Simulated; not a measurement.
# A run on TaO2 that went wrong

Intended: TaO2, PBEsol, plane waves and PAW. The input:

```yaml
crystal:
  lattice:
    - [5.007146, 0.0, 0.0]
    - [0.0, 5.007146, 0.0]
    - [0.0, 0.0, 2.876101]
  atoms:
    - { symbol: Ta, position: [0.0, 0.0, 0.5] }
    - { symbol: Ta, position: [0.5, 0.5, 0.0] }
    - { symbol: O, position: [0.714724, 0.285276, 0.5] }
    - { symbol: O, position: [0.285276, 0.714724, 0.5] }
    - { symbol: O, position: [0.214724, 0.214724, 0.0] }
    - { symbol: O, position: [0.785276, 0.785276, 0.0], spin: 2.0 }
basis:
  ecutwfc: 420
kpoints:
  mp_grid: { grid: [8, 8, 12] }
hamiltonian:
  xc: pbesol
scf:
  occupations: { method: gaussian, width: 0.1 }
output:
  forces: true
  stress: true
  eigenvalues: true
  populations: true
magnetization:
  spin_polarized: false
```

Command:

```bash
dft run input.yaml --threads 1 --pin off --max-ram 2560MiB --backend cpu --events-out ev --progress --plain --runs-dir out
```

Output, shortened:

```text
Error: inconsistent input (magnetization.spin_polarized): false but per-atom `spin:`, `per_species`, `initial_magnetization`, `magnetic_field`, or `spin_locking` is set
```

Problem. Why did this happen?

Solution. The fault is starting moments without spin polarisation. Moments need two spin channels. The cure is the moments removed, as this run is meant to be without spin (a magnetic crystal would need spin polarisation switched on instead).

Mended input, as a difference:

```diff
 crystal:
   atoms:
-    - { symbol: O, position: [0.785276, 0.785276, 0.0], spin: 2.0 }
+    - { symbol: O, position: [0.785276, 0.785276, 0.0] }
-magnetization:
-  spin_polarized: false
```

Result of the mended run: a pressure of -8.28 GPa, a largest force of 0.183 eV/Å, no gap.

The mended run took 9.8 s on 1 thread of Oxide Virtual Turin-like Processor (Zen 5) (shared host), peak memory 0.48 GiB.